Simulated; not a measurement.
Input and command of a calculation (plane waves; scalar-relativistic PAW potentials unless the input names others):

```yaml
crystal:
  lattice:
    - [0.0, 2.8016907855, 2.8016907855]
    - [2.8016907855, 0.0, 2.8016907855]
    - [2.8016907855, 2.8016907855, 0.0]
  atoms:
    - { symbol: Ga, position: [0.0, 0.0, 0.0] }
    - { symbol: As, position: [0.75, 0.75, 0.75] }
basis:
  ecutwfc: 420
kpoints:
  mp_grid: { grid: [12, 12, 12] }
hamiltonian:
  xc: lda
  hubbard: { sites: [{ species: Ga, l: p, u_eff: -5.0 }] }
scf:
  occupations: { method: gaussian, width: 0.02 }
  max_iter: 50
output:
  forces: true
  eigenvalues: true
  stress: true
```

```bash
dft run input.yaml --threads 8 --pin off --max-ram 20480MiB --backend cpu --events-out ev --progress --plain --runs-dir out
```

Abridged log:
```
Ga: projections on atomic orbitals take those of the free atom [Ar] 3d10 4s2 4p1, of charge +0.00 (hamiltonian.pseudopotentials.projection_atoms); the dataset's partial waves leave at most 1.1e-6 of an orbital's norm unspanned inside its sphere
As: projections on atomic orbitals take those of the free atom [Ar] 3d10 4s2 4p3, of charge +0.00 (hamiltonian.pseudopotentials.projection_atoms); the dataset's partial waves leave at most 1.7e-6 of an orbital's norm unspanned inside its sphere
Pseudopotentials: kind: paw
Pseudopotential: Ga, paw, valence charge 13, recommended cutoff 420 eV (normal)
Pseudopotential: As, paw, valence charge 15, recommended cutoff 420 eV (normal)
Functional definition: SPW92
Crystal: 2 atoms, lattice volume = 43.984 Å³
Basis set: ecut = 420 eV, 869 PW (Γ)
Bands: 18, of which v1, the nominal top of the filled ones, is band 14 counted from 1 (13 counted from 0)
Symmetry: 24 space group operations
Space group: F-43m (ITA 216), of the structure as read, at distance tolerance 3.5e-5 Å
k-points: 72 of 1728 (time reversal used)
Initial density: superposition of atomic densities (chi_scale 0.1, normalization cell, long waves kept (reshape's long-wave potential 0.00 eV rms))
Initial wavefunctions: pseudopotential atomic-orbital guess
Functional: x = slater, c = lda
SCF iter   1: F=—  HF=-8485.352780 eV  |F-HF|=—  |Δ(HF+E_count)|=         —  Δρ=4.05e-2  dr2=6.51e-1  ethr=2.31e-3  ⟨swp⟩=1.0  Hψ=7871  notcnv=0
SCF iter   2: F=—  HF=-8484.735770 eV  |F-HF|=—  |Δ(HF+E_count)|=   6.17e-1  Δρ=1.81e-2  dr2=1.47e-1  ethr=2.31e-3  ⟨swp⟩=2.7  Hψ=2087  notcnv=0
SCF iter   3: F=—  HF=-8484.631433 eV  |F-HF|=—  |Δ(HF+E_count)|=   1.04e-1  Δρ=8.66e-3  dr2=1.84e-2  ethr=5.24e-4  ⟨swp⟩=2.8  Hψ=2671  notcnv=0
SCF iter   4: F=—  HF=-8484.608610 eV  |F-HF|=—  |Δ(HF+E_count)|=   2.28e-2  Δρ=1.38e-3  dr2=6.32e-4  ethr=6.56e-5  ⟨swp⟩=3.1  Hψ=2662  notcnv=0
SCF iter   5: F=—  HF=-8484.607951 eV  |F-HF|=—  |Δ(HF+E_count)|=   6.59e-4  Δρ=3.41e-4  dr2=2.87e-5  ethr=2.26e-6  ⟨swp⟩=2.0  Hψ=2256  notcnv=0
SCF iter   6: F=—  HF=-8484.607937 eV  |F-HF|=—  |Δ(HF+E_count)|=   1.35e-5  Δρ=1.14e-4  dr2=3.41e-6  ethr=1.02e-7  ⟨swp⟩=2.0  Hψ=2014  notcnv=0
SCF iter   7: F=-8484.607938 eV  HF=-8484.607938 eV  |F-HF|=2.72e-8  |Δ(HF+E_count)|=   9.09e-7  Δρ=1.80e-5  dr2=6.13e-8  ethr=3.57e-10  ⟨swp⟩=3.3  Hψ=5644  notcnv=0
SCF 1 converged in 7 iterations: F = -8484.607938 eV  dr2 = 6.13e-8
SCF converged after 7 iterations
Free energy (F): -8484.607938 eV
Harris-Foulkes:  -8484.607938 eV  (|F-HF|=2.72e-8)
Internal energy: -8484.607938 eV  (E = F + TS)
E sigma→0 (E₀):  -8484.607938 eV
Fermi energy:    8.328674 eV
--- Forces (eV/Å), atoms counted from 1 ---
  atom   1  Ga     0.00000000     0.00000000     0.00000000
  atom   2  As     0.00000000     0.00000000     0.00000000
--- Stress (GPa, compression-positive) ---
       -1.925114       0.000000       0.000000
        0.000000      -1.925114       0.000000
        0.000000       0.000000      -1.925114
  P = ⅓ Tr σ = -1.9251 GPa (-19.251 kbar)
Occupation matrices written to <dir>
```

Q: What should be changed?

A: The fault is an enormous or negative U (hamiltonian.hubbard: not typed → {"sites": [{"species": "Ga", "l": "p", "u_eff": -5.0}]}, the first being the value of the sound run). Setting it back cures it. The run converged all the same, with an energy at zero smearing 1.7 eV/atom below the reference's (the Hamiltonian itself differs), pressure -1.93 GPa, largest force 0.000 eV/Å, gap on the mesh 0.67 eV, so convergence alone doesn't show that an input is right. A reference run on usual settings, whose relaxation ended at this geometry, converged, and the end of its own relaxation has pressure -0.01 GPa, largest force 0.000 eV/Å, gap on the mesh 0.49 eV.

Time: 0.88 s on 8 threads of Intel(R) Xeon(R) 6975P-C (Granite Rapids), with other jobs on the host, peak memory 0.45 GiB.